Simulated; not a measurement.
## TcB2: single point, revPBE0 (computed with an electronic-structure code, plane waves, PAW)

Launched as:

```bash
dft run input.yaml --threads 4 --pin off --max-ram 8192MiB --backend cpu --events-out ev --progress --plain --runs-dir out
```

input.yaml:

```yaml
crystal:
  lattice:
    - [2.8887600779, 0.0, 0.0]
    - [-1.4443800389, 2.5017396129, 0.0]
    - [0.0, 0.0, 7.4453929071]
  atoms:
    - { symbol: B, position: [0.3333333333, 0.6666666667, 0.952074016] }
    - { symbol: B, position: [0.6666666667, 0.3333333333, 0.047925984] }
    - { symbol: B, position: [0.6666666667, 0.3333333333, 0.452074016] }
    - { symbol: B, position: [0.3333333333, 0.6666666667, 0.547925984] }
    - { symbol: Tc, position: [0.3333333333, 0.6666666667, 0.25] }
    - { symbol: Tc, position: [0.6666666667, 0.3333333333, 0.75] }
basis:
  ecutwfc: 600
  ecutrho_ratio: 5
kpoints:
  mp_grid: { grid: [8, 8, 4] }
hamiltonian:
  xc: revpbe0
scf:
  occupations: { method: gaussian, width: 0.05 }
  n_extra_bands: 15
output:
  forces: true
  stress: true
  eigenvalues: true
  populations: true
  dos: { projected: true, de: 0.02 }
  write_density: true
  write_potential: true
  elf: true
  volumetric_format: npy
```

Question: What does this run give?

Answer: gap on the mesh zero (metallic on this mesh); pressure -3.7 GPa; diagonal stress -2.8, -2.8, -5.7 GPa.

Output (shortened):

```
scf.n_extra_bands = 15 over 21 filled bands (N_el = 42.0): the run solves 36 bands
Engine: dft, aarch64-unknown-linux-gnu
Crystal: 6 atoms, lattice volume = 53.807 Å³
Basis set: ecut = 600 eV, 1757 PW (Γ), exchange–correlation on 54×54×144 points (8 copies of the dense FFT grid, shifted against one another)
Bands: 36, of which v1, the nominal top of the filled ones, is band 21 counted from 1 (20 counted from 0)
Symmetry: 24 space group operations
Space group: P63/mmc (ITA 194), of the structure as read, at distance tolerance 3.8e-5 Å
k-points: 30 of 256
Initial wavefunctions: pseudopotential atomic-orbital guess
[…]
Stability not checked: this state was not tested for a lower state beside it, because the functional holds exact exchange (a hybrid, or Hartree-Fock), whose exchange loop this test does not read (fock_operator; see scf.lower_state_search)
Free energy (F): -11435.729131 eV
Frozen-core exchange: fock
Harris-Foulkes:  -11435.729131 eV  (|F-HF|=6.58e-10)
Internal energy: -11435.726501 eV  (E = F + TS)
E sigma→0 (E₀):  -11435.727816 eV
Entropy (-TS):   -0.002630 eV (-0.438 meV/atom)
Fermi energy:    16.968547 eV
--- Forces (eV/Å), atoms counted from 1 ---
  atom   1  B      0.00000000     0.00000000    -0.28772527
  atom   2  B     -0.00000000    -0.00000000     0.28772527
  atom   3  B     -0.00000000    -0.00000000    -0.28772527
  atom   4  B      0.00000000     0.00000000     0.28772527
  atom   5  Tc    -0.00000000     0.00000000    -0.00000000
  atom   6  Tc     0.00000000    -0.00000000     0.00000000
--- Stress (GPa, compression-positive) ---
       -2.764593       0.000000       0.000000
        0.000000      -2.764593      -0.000000
        0.000000      -0.000000      -5.695509
  P = ⅓ Tr σ = -3.7416 GPa (-37.416 kbar)
--- Löwdin populations: 6 sites ---
  site symbol       q [e]
     0      B      3.3277
     1      B      3.3277
     2      B      3.3277
     3      B      3.3277
     4     Tc     14.2595
     5     Tc     14.2595
  spilling = 0.004056 (of n_electrons = 42.000000)
```

Time: 75 s on 4 threads of Arm Neoverse V1, on a shared host, peak memory 3.9 GiB.

Caveats: exact exchange suits metals badly: it thins the states at the Fermi level; filled bands differ between k-points; stress loosely converged; the mesh of this hybrid run is coarse for a metal; the structure was taken from the Materials Project database, whose cells are computed, and wasn't matched to a measured crystal.
